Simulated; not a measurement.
**Computed properties of Ba₂ZnWO₆ (Fm-3m)**

All numbers come from a PAW code. The values are computed, non-magnetic, and not measurements.

The cell is Ba₂ZnWO₆ (started from an entry of an open crystallographic database); cell and atoms were relaxed with r2SCAN. Space group Fm-3m (No. 225), cubic; conventional cell a = 8.126 Å, 13.42 Å³ an atom. Ba has 12 O at 2.87 Å; Zn has 6 O at 2.14 Å; W has 6 O at 1.93 Å; O has 1 W at 1.93 Å and 1 Zn at 2.14 Å and 4 Ba at 2.87 Å.

```
Ba Zn W O
1.0
     0.00000    4.06321    4.06321
     4.06321    0.00000    4.06321
     4.06321    4.06321    0.00000
Ba Zn W O
2 1 1 6
Direct
  0.25000 0.25000 0.25000
  0.75000 0.75000 0.75000
  0.50000 0.50000 0.50000
  0.00000 0.00000 0.00000
  0.76276 0.23724 0.23724
  0.23724 0.76276 0.23724
  0.23724 0.76276 0.76276
  0.76276 0.23724 0.76276
  0.23724 0.23724 0.76276
  0.76276 0.76276 0.23724
```

Relaxed lattice by functional, symmetry kept:
```csv
functional,k mesh,a (Å),volume (Å³/atom)
PBE,6×6×6,8.198,13.77
r2SCAN,6×6×6,8.126,13.42
```

On this one geometry the levels give:

| level | k mesh | gap (eV) | kind | edges | least direct gap (eV) |
| --- | --- | --- | --- | --- | --- |
| PBE | 6×6×6 | 3.09 | indirect | K–Γ (0.40) → X | 3.20 |
| PBE+SOC | 6×6×6 | 3.02 | indirect | L → X | 3.18 |
| r2SCAN | 6×6×6 | 3.43 | indirect | K–Γ (0.40) → X | 3.54 |
| HSE06 | 4×4×4 | 4.51 | indirect | Γ → X | 4.56 |
| PBE0 | 4×4×4 | 5.27 | indirect | Γ → X | 5.33 |

PBE: smearing of 0.02 eV; the others have fixed occupations.
Wave cutoffs: 420 eV, 500 eV (r2SCAN).
Points off the special ones are mesh points or PBE's searched band edges, reused at the other levels.

The HSE06 gap is indirect, 4.51 eV (Γ to X), below the direct gap of 4.56 eV at X. Spin-orbit coupling changes the PBE gap by -0.075 eV, to 3.02 eV.

r2SCAN covers 24 % of the step from PBE to HSE06. For gaps to 0.1 eV, spin-orbit coupling (up to 0.075 eV on PBE's least or direct gap) is at the margin. All these functionals give a gap of the same kind, indirect.

r2SCAN (ground state on 4×4×4): ε∞: 4.57 in all directions. Born charges, averaged over directions: Ba +2.80, Zn +3.20, W +7.06, O -2.65 e. The program notes that the ground state's band table doesn't vouch for all the bands that the response reads.

Only the levels marked +SOC include spin-orbit coupling.

The meshes of the hybrids are coarse, so their gaps aren't converged to the digits shown.

Time and hardware: 8 timed runs behind this (inputs of 10 atoms) took 5.7 to 65 s of wall time each (median 20 s), on 2 threads of AMD EPYC 7R13 (Zen 3), plus one NVIDIA H100 GPU for 4 of the runs. Of these: PBE band structure, 5.7 s on 2 threads; r2SCAN single point, 6.9 s on 2 threads; PBE relaxation, 18 s on 2 threads; r2SCAN relaxation, 22 s on 2 threads; PBE0 single point, 55 s on one NVIDIA H100 GPU, with 2 threads; HSE06 single point, 65 s on one NVIDIA H100 GPU, with 2 threads. Each time covers all that its run computed. The hosts were shared, so the times are rough. The program was a development build.
